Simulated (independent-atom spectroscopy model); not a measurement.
## SrSc₂O₄: microprobe k-ratios

Material: SrSc₂O₄, density 4.568 g/cm³ (from a DFT-relaxed cell). Simulated microprobe data: single-scattering Monte Carlo (8000 tracks, Dirac elastic cross sections, Joy-Luo stopping), k-ratios against notional pure-element standards, absorption on the way out, no fluorescence or Coster-Kronig feeding. H to Be give no line. Absorption of lines under 1 keV comes from tables that are poor there, so their k-ratios are uncertain by tens of per cent; lines near an edge of the matrix are ill-defined too.

Beam 25 keV at normal incidence, take-off angle 40°.

| line | mass share (%) | k-ratio | k / mass fraction | escaping fraction | mean depth (nm) |
| --- | --- | --- | --- | --- | --- |
| Sr Lα | 36.3 | 0.300 | 0.83 | 0.56 | 950 |
| Sc Kα | 37.2 | 0.325 | 0.87 | 0.83 | 870 |
| O Kα | 26.5 | 0.0304 | 0.11 | 0.04 | 1000 |

Run: 1.2 s of CPU time on 1 thread of Intel(R) Xeon(R) Processor @ 2.60GHz (shared host), peak memory 0.87 GiB. The time includes the standards where they had not yet been cached.
